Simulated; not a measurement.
Crystal: MnRh.

```
Rh Mn
1.0
     3.04400    0.00000    0.00000
     0.00000    3.04400    0.00000
     0.00000    0.00000    3.04400
Rh Mn
1 1
Cartesian
  1.5220 1.5220 1.5220
  0.0000 0.0000 0.0000
```

| Item | Value |
| --- | --- |
| Program | unnamed code |
| Task | relaxation of cell and atoms |
| Functional | PBEsol |
| Dispersion | D3(BJ) |
| Potentials or basis | built-in PAW |
| Cutoff | 420 eV (not typed: the program's choice for these potentials) |
| k mesh | 9 × 9 × 9 |
| Occupations | fermi-dirac, width 0.05 eV |
| Spin | collinear spin, ferromagnetic start |
| Starting moments | [0.6, 4.0] μB |

At the start: volume 14.10 Å³/atom.

Task: How do energy, volume and symmetry change on relaxing?

Result: It ends after 6 steps and the volume is 13.00 Å³/atom (-7.8 %); space group Pm-3m (No. 221, to 0.05 Å); moment 4.00 μB per cell.

Step by step:
```tsv
step	energy change (eV)	largest force (eV/Å)	volume (Å³)
1	0.0000	0.0000	28.21
2	-0.0954	0.0000	25.19
3	-0.1123	0.0000	26.11
4	-0.1126	0.0000	26.00
5	-0.1127	0.0000	25.99
6	-0.1116	0.0000	25.99
```

Final structure:
```
Rh Mn
1.0
     2.96218    0.00000    0.00000
     0.00000    2.96218    0.00000
     0.00000    0.00000    2.96218
Rh Mn
1 1
Direct
  0.50000 0.50000 0.50000
  0.00000 0.00000 0.00000
```

Caveat: the plane-wave basis is chosen anew once the cell has moved, so the energies of steps on either side of that aren't comparable; pairwise dispersion overbinds metals, which lowers pressure and volume; the PAW data sets come from PBE, with cores solved anew for the run's functional, which leaves a small shift of forces and pressure.

Time and hardware: the PBEsol+D3(BJ) cell relaxation behind this (2 atoms in its input) took 30 s (wall time) on 2 threads of Intel Xeon at 2.5 GHz (Skylake/Cascade Lake), with a peak memory of 0.37 GiB. The command was `dft run input.yaml --threads 2 --pin off --max-ram 5632MiB --backend cpu --events-out ev --progress --plain --runs-dir out`. The host was shared, and the program was a development build.
